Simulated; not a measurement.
Strain response of SiO$_{2}$

Level of theory: DFT PBEsol, scalar-relativistic, plane waves, PAW. Settings: 420 eV cutoff, 6×6×6 k-mesh, Gaussian smearing of 0.02 eV, no spin polarisation.

Starting point, cell and atoms relaxed:

```
Si O
1.0
    -4.94087    4.28355    2.56084
     4.94087   -4.28355    2.56084
     4.94087    4.28355   -2.56084
Si O
4 8
Direct
  0.85034 0.59281 0.44246
  0.15035 0.40788 0.55754
  0.85034 0.90788 0.75752
  0.15035 0.09281 0.24248
  0.92220 0.76828 0.27204
  0.06233 0.06233 0.00000
  0.49624 0.26828 0.34609
  0.49624 0.65016 0.72796
  0.12254 0.27396 0.34858
  0.92539 0.77396 0.65142
  0.06233 0.56233 0.50000
  0.92220 0.15016 0.65391
```

Deformation: biaxial strain in the a-b plane, with the length and tilt of c and the atoms relaxed, all within the symmetry that the strain leaves. Energies are extrapolated to zero smearing. Gaps are Kohn–Sham gaps over the whole zone.

| strain (%) | ΔE (meV/atom) | a (Å) | b (Å) | c (Å) | gap (eV) |
| --- | --- | --- | --- | --- | --- |
| -3.0 | 7.5 | 6.812 | 6.812 | 7.000 | 5.75 |
| -1.5 | 1.9 | 6.917 | 6.917 | 7.010 | 5.74 |
| +0.0 | 0.0 | 7.023 | 7.023 | 7.023 | 5.72 |
| +1.5 | 1.9 | 7.128 | 7.128 | 7.036 | 5.68 |
| +3.0 | 7.7 | 7.233 | 7.233 | 7.050 | 5.57 |

**Question.** What stiffness (1/V) d²E/dε² at zero strain does a cubic fit over all points give?

**Answer.** A cubic fit gives (1/V) d²E/dε² = 150 GPa at zero strain (twice the biaxial modulus).

**Question.** How does the free axis c answer a small strain?

**Answer.** Between the innermost points its strain is 0.12 times the applied one.

**Question.** How fast does the gap move with strain on either side?

**Answer.** -13 meV per percent on the compressed side and -29 meV per percent on the stretched side; it is indirect at -1.5 %, indirect at zero and indirect at +1.5 %.

This form isn't the usual stable structure of the compound.

Time and hardware: 10 of the runs behind this (inputs of 12 atoms) took 15 s to 4.9 min of wall time each (median 1.9 min), on 2 threads of Arm Neoverse V2. Among them: PBEsol single point, 15 s; PBEsol cell relaxation (4 runs), 3.8 to 4.9 min each. Launch command: `dft run input.yaml --threads 2 --pin off --max-ram 5120MiB --backend cpu --events-out ev --progress --plain --runs-dir out`. The times give a sense of scale, and aren't a controlled comparison. The hosts were shared, and the program was a development build.
